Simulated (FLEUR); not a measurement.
# CuO (Tenorite) (Cc) in FLEUR: single point with PBE

Aim: the single point of CuO (Tenorite) with PBE.

Everything below comes from runs of FLEUR MaX-R8.1 (later development tree). Logs are shortened: lines on timing, memory, paths and dates and some standing lists are left out, and cuts for length are marked.

## (1) The crystal as given

It takes space group Cc (No. 9, monoclinic). The conventional cell has a = 4.689 Å, b = 3.427 Å, c = 5.132 Å, α = 90.00°, β = 99.65°, γ = 90.00°. Cu (site symmetry 1) has 4 O at 1.91 to 2.02 Å as nearest neighbours. O (site symmetry 1) is surrounded by 4 Cu at 1.91 to 2.02 Å.

## (2) Single point, PBE

inp.xml

```xml
<?xml version="1.0" encoding="UTF-8" standalone="no"?>
<fleurInput fleurInputVersion="0.39">
   <comment>
      CuO                                                                                                 
   </comment>
   <calculationSetup>
      <cutoffs Kmax="5.24" Gmax="16.2" GmaxXC="16.2" numbands="0"/>
      <scfLoop itmax="60" minDistance="0.00001" maxIterBroyd="15" imix="Anderson" alpha="0.05" precondParam="0.0" spinf="2.0" sdNocoIR="T"/>
      <coreElectrons ctail="T" frcor="F" kcrel="0" coretail_lmax="0"/>
      <xcFunctional name="pbe" relativisticCorrections="F"/>
      <magnetism jspins="1"/>
      <soc l_soc="F" theta="0.0" phi="0.0" spav="F"/>
      <expertModes spex="0" secvar="F"/>
      <geometryOptimization l_f="F" forcealpha="1.0" forcemix="BFGS" epsdisp="0.00001" epsforce="0.00001"/>
      <ldaU l_linMix="F" mixParam="0.05" spinf="1.0"/>
   </calculationSetup>
   <cell>
      <bzIntegration valenceElectrons="50.0" mode="hist" fermiSmearingEnergy="0.00183747">
         <kPointListSelection listName="default-1"/>
         <!-- k-points included here -->
         <xi:include xmlns:xi="http://www.w3.org/2001/XInclude" href="kpts.xml"> </xi:include>
      </bzIntegration>
      <!-- symmetry operations included here -->
      <xi:include xmlns:xi="http://www.w3.org/2001/XInclude" href="sym.xml"> </xi:include>
      <bulkLattice scale="1.0">
         <bravaisMatrix>
            <row-1>    4.4307463580433897    -3.2378567418896398     0.0000000000000000</row-1>
            <row-2>    4.4307463580433897     3.2378567418896398     0.0000000000000000</row-2>
            <row-3>   -1.6262120466597478     0.0000000000000000     9.5609491270371745</row-3>
         </bravaisMatrix>
      </bulkLattice>
   </cell>
   <atomSpecies>
      <species name="Copper (Cu)" element="Cu" atomicNumber="29">
         <mtSphere radius="1.87" gridPoints="625" logIncrement="0.019"/>
         <atomicCutoffs lmax="8" lnonsphr="8"/>
         <electronConfig flipSpins="F">
            <coreConfig>(1s1/2) (2s1/2) (2p1/2) (2p3/2)</coreConfig>
            <valenceConfig>(3s1/2) (3p1/2) (3p3/2) (4s1/2) (3d3/2) (3d5/2)</valenceConfig>
            <stateOccupation state="(4s1/2)" spinUp="0.500000" spinDown="0.500000"/>
         </electronConfig>
         <energyParameters s="4" p="4" d="3" f="4"/>
         <lo type="SCLO" l="0" n="3" eDeriv="0"/>
         <lo type="SCLO" l="1" n="3" eDeriv="0"/>
         <lo type="SCLO" l="1" n="3" eDeriv="1"/>
         <lo type="SCLO" l="2" n="3" eDeriv="2"/>
         <lo type="SCLO" l="3" n="4" eDeriv="2"/>
      </species>
      <species name="Oxygen (O)" element="O" atomicNumber="8">
         <mtSphere radius="1.43" gridPoints="481" logIncrement="0.022"/>
         <atomicCutoffs lmax="8" lnonsphr="8"/>
         <electronConfig flipSpins="F">
            <coreConfig>(1s1/2)</coreConfig>
            <valenceConfig>(2s1/2) (2p1/2) (2p3/2)</valenceConfig>
            <stateOccupation state="(2p1/2)" spinUp="0.666667" spinDown="0.666667"/>
            <stateOccupation state="(2p3/2)" spinUp="1.333333" spinDown="1.333333"/>
         </electronConfig>
         <energyParameters s="2" p="2" d="3" f="4"/>
         <lo type="SCLO" l="0" n="2" eDeriv="2"/>
         <lo type="SCLO" l="1" n="2" eDeriv="2"/>
         <lo type="SCLO" l="2" n="3" eDeriv="2"/>
      </species>
   </atomSpecies>
   <atomGroups>
      <atomGroup species="Copper (Cu)">
         <relPos label="                   1">.4968000000 .0032000000 1.000/2.000</relPos>
         <relPos label="                   2">.0032000000 .4968000000 .0000000000</relPos>
         <force calculate="T" relaxXYZ="TTT"/>
      </atomGroup>
      <atomGroup species="Oxygen (O)">
         <relPos label="                   3">.4056000000 -.4286000000 -.2463000000</relPos>
         <relPos label="                   4">-.4286000000 .4056000000 .2537000000</relPos>
         <force calculate="T" relaxXYZ="TTT"/>
      </atomGroup>
   </atomGroups>
   <output dos="F" band="F" slice="F">
      <checks vchk="F" cdinf="F"/>
      <bandDOS minEnergy="-.5*Htr" maxEnergy="0.5*Htr" sigma="0.015" storeEVData="T"/>
      <vacuumDOS vacdos="F" integ="F" star="F" nstars="0" locx1="0.0" locy1="0.0" locx2="0.0" locy2="0.0" nstm="0" tworkf="0.0"/>
      <unfoldingBand unfoldBand="F" supercellX="1" supercellY="1" supercellZ="1"/>
      <plotting iplot="0" polar="F">
         <plot TwoD="T" vec1="  1.0  0.0  0.0" vec2="  0.0  1.0  0.0" vec3="  0.0  0.0  1.0" zero="  0.0  0.0  0.0" file="plot"/>
      </plotting>
      <chargeDensitySlicing numkpt="0" minEigenval="0.0" maxEigenval="0.0" nnne="0" pallst="F"/>
      <specialOutput eonly="F"/>
      <moessbauerParams electricFieldGradient="T" isomerShift="T" coreHyperfine="T" valenceHyperfine="T"/>
      <magneticCircularDichroism mcd="F" energyLo="-10.0" energyUp="0.0"/>
   </output>
  <!-- We include the file relax.xml here to enable relaxations (see documentation) -->
  <xi:include xmlns:xi="http://www.w3.org/2001/XInclude" href="relax.xml"> <xi:fallback/> </xi:include>
</fleurInput>
```

crystal.txt

```
CuO
&input cartesian=F /
2.3446500000  -1.7134000000  0.0000000000
2.3446500000  1.7134000000  0.0000000000
-0.8605543552  0.0000000000  5.0594363927
1.8897261246
1.0 1.0 1.0

4
29 0.4968000000  0.0032000000  0.5000000000
29 0.0032000000  0.4968000000  0.0000000000
8 0.4056000000  0.5714000000  0.7537000000
8 0.5714000000  0.4056000000  0.2537000000

&kpt div1=10 div2=10 div3=5 gamma=T /
```

Potentials or basis: all-electron, FLAPW.

The run is started by

```bash
$ inpgen -f crystal.txt -profile fastHighL
$ # inp.xml edited to the form shown
$ fleur_MPI
```

Standard output:

```text
Welcome to FLEUR        (www.flapw.de)
      MaX-Release 8.1          (www.max-centre.eu)

 ========== k-point set info ==========
 Selected k-point list: default-1
 k-point list type: mesh
 10 x 10 x 5
 Number of k points: 141

 ------------Calculation Setup---------------------------
 Number of MPI-tasks      :            1
 Number of PE/node        :            1
 Number of OMP-threads    :            1
 Most efficient MPI parallelization for:
           1           3          47         141
 Additional eigenvalue parallelization possible
 Number of basis functions:          822
 Approximate size of matrices (H+S) per k-point:         0.020 GB
 --------------------------------------------------------
 Iteration:     1   Distance:      48.80441500 me/bohr^3
 Iteration:     2   Distance:      37.55401703 me/bohr^3
 Iteration:     3   Distance:      15.81075986 me/bohr^3
 Iteration:     4   Distance:      12.62332318 me/bohr^3
 Iteration:     5   Distance:       6.20520203 me/bohr^3
 Iteration:     6   Distance:       3.67362182 me/bohr^3
 Iteration:     7   Distance:       1.19904550 me/bohr^3
 Iteration:     8   Distance:       0.17424494 me/bohr^3
 Iteration:     9   Distance:       0.10399331 me/bohr^3
 Iteration:    10   Distance:       0.01660410 me/bohr^3
 Iteration:    11   Distance:       0.01657129 me/bohr^3
 Iteration:    12   Distance:       0.00302558 me/bohr^3
 Iteration:    13   Distance:       0.00244699 me/bohr^3
 Iteration:    14   Distance:       0.00042128 me/bohr^3
 Iteration:    15   Distance:       0.00008294 me/bohr^3
 Iteration:    16   Distance:       0.00007605 me/bohr^3
 Iteration:    17   Distance:       0.00003763 me/bohr^3
 Iteration:    18   Distance:       0.00001644 me/bohr^3
 Iteration:    19   Distance:       0.00000496 me/bohr^3

 ********************************************************************
 Run finished successfully
 Stop message:
   all done
 ********************************************************************
```

Run time: 22 min. Hardware: 1 thread of Arm Neoverse V2, shared host; peak memory 0.19 GiB.

What came out:

| Item | Value |
| --- | --- |
| Free energy | -94165.2928 eV |
| Band gap on the k mesh | none (metal or under the smearing width) |
| Valence electrons inside the program's atomic spheres | Cu 16.99; O 4.56 (radii Cu 1.87, O 1.43 bohr) |

Levels at points of the mesh, in eV from the Fermi level:
| k point | band 21 | band 22 | band 23 | band 24 | band 25 | band 26 | band 27 | band 28 | band 29 | band 30 |
| --- | --- | --- | --- | --- | --- | --- | --- | --- | --- | --- |
| (0.00, 0.00, 0.00) | -2.32 | -2.21 | -2.13 | -1.65 | 0.21 | 0.92 | 1.67 | 5.99 | 8.10 | 13.30 |
| (0.00, 0.50, 0.00) | -2.05 | -1.59 | -1.50 | -1.40 | -0.03 | 0.29 | 4.84 | 6.25 | 6.90 | 11.05 |
| (0.50, 0.50, 0.00) | -2.13 | -2.11 | -1.66 | -1.22 | -0.65 | 1.07 | 3.32 | 6.99 | 8.50 | 9.94 |

Core levels (eV from the Fermi level):
```tsv
atom	levels
1 Cu	1s1/2 -8846.8, 2s1/2 -1060.2, 2p1/2 -928.5, 2p3/2 -908.0
2 Cu	1s1/2 -8846.8, 2s1/2 -1060.2, 2p1/2 -928.5, 2p3/2 -908.0
3 O	1s1/2 -506.7
4 O	1s1/2 -506.7
```

Caveat: the run has no spin polarisation; semilocal functionals often make such compounds metallic where correlation or magnetic order opens a gap, which also shifts bond lengths.
